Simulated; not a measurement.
# LuHg: frozen-core PAW against all-electron methods

```
CELL_PARAMETERS angstrom
3.55289 0.00000 0.00000
0.00000 3.55289 0.00000
0.00000 0.00000 3.60700
ATOMIC_POSITIONS crystal
Lu 0.50000 0.50000 0.50000
Hg 0.00000 0.00000 0.00000
```

Atoms are numbered in the order listed.

The cell is COD entry 1523433, as deposited and not checked against the literature; nothing was relaxed. The listed cell was then made from it by scaling, straining or moving an atom.

No spin–orbit coupling, which matters for the heavy atoms here.

All numbers are computed: DFT, PBE, PAW with the program's default frozen-core files, scalar-relativistic; DFT, PBE, all-electron PAW with datasets made for the crystal, scalar-relativistic; DFT, PBE, all-electron LAPW, scalar-relativistic.

For PAW: a Γ-centred 11×11×11 k mesh, Fermi–Dirac smearing of 0.08 eV, cutoff 420 eV, no spin polarisation. The crystal-made all-electron datasets (AE datasets) take a cutoff of 340 eV at this cell. LAPW targets a basis error of 1 meV/atom. The runs share mesh, smearing and spin set-up. Plane-wave (PAW) pressures include the program's estimate of the Pulay term.

Stress and pressure are positive in compression.

The change that made this cell: x and y strained by -1.5 %, z held.

No spin–orbit coupling: at heavy atoms the gradients can be off by tens of per cent for that reason.

In a metal, gradients converge slowly with the k mesh: the values move by tens of per cent from one mesh to another, at times in sign, so only the comparison on one mesh counts.

| quantity | PAW | AE datasets | LAPW |
| --- | --- | --- | --- |
| pressure (GPa) | 5.69 | 5.69 | 5.69 |
| stress xx (GPa) | 5.85 | 5.85 | 5.85 |
| stress zz (GPa) | 5.37 | 5.37 | 5.37 |
| field gradient Vzz at Hg2 (10²¹ V/m²) | -0.82 | -0.82 | – |

Run times: 3 timed runs behind this (inputs of 2 atoms) needed 14 to 59 s of wall time each, on one thread (processor not recorded). The program was a development build.
